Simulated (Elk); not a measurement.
Files that Elk wrote for TbP, in atomic units. The calculation used DFT, PBE, all-electron APW+lo, Dirac cores, scalar-relativistic bands (Elk 11.2.3 with local patches).

```
CELL_PARAMETERS angstrom
0.00000 2.84826 2.84826
2.84826 0.00000 2.84826
2.84826 2.84826 0.00000
ATOMIC_POSITIONS crystal
Tb 0.50000 0.50000 0.50000
P 0.00000 0.00000 0.00000
```

The cell is the one relaxed in the Materials Project (mp-645), not relaxed further here; entries there can be hypothetical.

Sampling and basis: a Γ-centred 9×9×9 k mesh, Fermi–Dirac smearing of 0.0816 eV, R·Kmax = 8 on the mean sphere radius, lmax = 10, spin-polarised from start moments Tb1 up, ending with a cell moment of 5.97 μB; local orbitals for empty d or f shells were added to the species files; no run of a second program bears this one out, and levels, gaps and moments can depend on Elk's basis and start.

Where the f shell is localised, expect the real compound to differ from this run without U.

EVALCORE.OUT

```
Species :    1 (Tb), atom :    1
 n =  1, l =  0, k =  1 :   -1903.569772    
 n =  2, l =  0, k =  1 :   -315.1697752    
 n =  2, l =  1, k =  1 :   -299.4635740    
 n =  2, l =  1, k =  2 :   -272.0266498    
 n =  3, l =  0, k =  1 :   -69.72296679    
 n =  3, l =  1, k =  1 :   -62.90012234    
 n =  3, l =  1, k =  2 :   -57.23635338    
 n =  3, l =  2, k =  2 :   -45.49396110    
 n =  3, l =  2, k =  3 :   -44.25863036    
 n =  4, l =  0, k =  1 :   -13.60282102    
 n =  4, l =  1, k =  1 :   -10.92871813    
 n =  4, l =  1, k =  2 :   -9.663678477    
 n =  4, l =  2, k =  2 :   -5.261099255    
 n =  4, l =  2, k =  3 :   -5.031823200    
Species :    2 (P), atom :    1
 n =  1, l =  0, k =  1 :   -76.06418619    
 n =  2, l =  0, k =  1 :   -5.881960366    
 n =  2, l =  1, k =  1 :   -4.084349814    
 n =  2, l =  1, k =  2 :   -4.050703801
```

LSJ.OUT

```
Expectation values are computed only over the muffin-tin
Species : 1 (Tb)
 atom : 1
  L :  -0.4501901674E-17 -0.2995207156E-19 -0.1083026491E-14
  S :    0.000000000       0.000000000       2.951179421    
  J :  -0.4501901674E-17 -0.2995207156E-19   2.951179421    
Species : 2 (P)
 atom : 1
  L :   0.3412471680E-18  0.1991465169E-18  0.1673957332E-15
  S :    0.000000000       0.000000000     -0.1197560223E-01
  J :   0.3412471680E-18  0.1991465169E-18 -0.1197560223E-01
```

LINENGY.OUT

```
Species : 1 (Tb), atom : 1
 APW functions :
  l = 0, energy derivative = 0 :   0.1500000000    
  l = 1, energy derivative = 0 :   0.1500000000    
  l = 2, energy derivative = 0 :   0.1500000000    
  l = 3, energy derivative = 0 :   0.1500000000    
  l = 4, energy derivative = 0 :   0.1500000000    
  l = 5, energy derivative = 0 :   0.1500000000    
  l = 6, energy derivative = 0 :   0.1500000000    
  l = 7, energy derivative = 0 :   0.1500000000    
  l = 8, energy derivative = 0 :   0.1500000000    
  l = 9, energy derivative = 0 :   0.1500000000    
  l = 10, energy derivative = 0 :   0.1500000000    
 local-orbital functions :
  l.o. = 1, l = 0, energy derivative = 0 :   0.1500000000    
  l.o. = 1, l = 0, energy derivative = 1 :   0.1500000000    
  l.o. = 2, l = 1, energy derivative = 0 :   0.1500000000    
  l.o. = 2, l = 1, energy derivative = 1 :   0.1500000000    
  l.o. = 3, l = 2, energy derivative = 0 :   0.1500000000    
  l.o. = 3, l = 2, energy derivative = 1 :   0.1500000000    
  l.o. = 4, l = 3, energy derivative = 0 :   0.1500000000    
  l.o. = 4, l = 3, energy derivative = 1 :   0.1500000000    
  l.o. = 5, l = 3, energy derivative = 0 :   0.1500000000    
  l.o. = 5, l = 3, energy derivative = 0 :   0.1886913981    
  l.o. = 6, l = 0, energy derivative = 0 :   0.1500000000    
  l.o. = 6, l = 0, energy derivative = 0 :   -1.377782929    
  l.o. = 7, l = 1, energy derivative = 0 :   0.1500000000    
  l.o. = 7, l = 1, energy derivative = 0 :  -0.5171203981    
  l.o. = 8, l = 3, energy derivative = 0 :   0.1500000000    
  l.o. = 8, l = 3, energy derivative = 1 :   0.1500000000    
  l.o. = 8, l = 3, energy derivative = 2 :   0.1500000000    
Species : 2 (P), atom : 1
 APW functions :
  l = 0, energy derivative = 0 :   0.1500000000    
  l = 1, energy derivative = 0 :   0.1500000000    
  l = 2, energy derivative = 0 :   0.1500000000    
  l = 3, energy derivative = 0 :   0.1500000000    
  l = 4, energy derivative = 0 :   0.1500000000    
  l = 5, energy derivative = 0 :   0.1500000000    
  l = 6, energy derivative = 0 :   0.1500000000    
  l = 7, energy derivative = 0 :   0.1500000000    
  l = 8, energy derivative = 0 :   0.1500000000    
  l = 9, energy derivative = 0 :   0.1500000000    
  l = 10, energy derivative = 0 :   0.1500000000    
 local-orbital functions :
  l.o. = 1, l = 0, energy derivative = 0 :   0.1500000000    
  l.o. = 1, l = 0, energy derivative = 1 :   0.1500000000    
  l.o. = 2, l = 1, energy derivative = 0 :   0.1500000000    
  l.o. = 2, l = 1, energy derivative = 1 :   0.1500000000    
  l.o. = 3, l = 0, energy derivative = 0 :   0.1500000000    
  l.o. = 3, l = 0, energy derivative = 0 :   0.2424338438    
  l.o. = 4, l = 2, energy derivative = 0 :   0.3000000000    
  l.o. = 4, l = 2, energy derivative = 1 :   0.3000000000    
  l.o. = 5, l = 2, energy derivative = 0 :   0.3000000000    
  l.o. = 5, l = 2, energy derivative = 1 :   0.3000000000    
  l.o. = 5, l = 2, energy derivative = 2 :   0.3000000000
```

(1) The reference level, the Fermi level, lies at 0.25314 Ha. How far below it, in eV, is the 4p1/2 level of the first atom?

## Answers

(1) 304.27 eV.

Time and hardware: the Elk run behind this (2 atoms in its input) took 4.2 min (wall time) on one thread of Arm Neoverse N1. The command was `OMP_NUM_THREADS=1 elk`. The host was shared with other jobs.
